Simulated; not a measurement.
Pt: equation of state with LDA

Pt:

```
Pt
1.0
    -1.58422    1.58422    1.58422
     1.58422   -1.58422    1.58422
     1.58422    1.58422   -1.58422
Pt
1
Direct
  0.00000 0.00000 0.00000
```

This isn't the form of Pt at room conditions, which is fcc.

```
Program             : unnamed code
Task                : equation of state
Functional          : LDA
Potentials or basis : built-in PAW
Cutoff              : 420 eV
Density cutoff      : 1680 eV
k mesh              : 12 × 12 × 12
Occupations         : fermi-dirac, width 0.05 eV
Spin                : no spin polarisation
```

The equilibrium volume is 14.91 Å³/atom (rough: see the caveat) and the bulk modulus is 298 GPa (rough).

Energy against volume, from the lowest point:
| volume (Å³/atom) | energy (meV/atom) |
| --- | --- |
| 14.950 | 0.00 |
| 15.268 | 7.50 |
| 15.586 | 25.82 |
| 15.904 | 53.58 |
| 16.222 | 89.56 |
| 16.540 | 132.70 |
| 16.858 | 182.03 |

All runs of the series together: 27 s on 2 threads of Intel(R) Xeon(R) Processor @ 2.50GHz (Skylake/Cascade Lake), on a shared host.

Caveat: the minimum lies near or beyond the end of the volumes run. Spin-orbit coupling is left out, which matters for the levels of Pt.
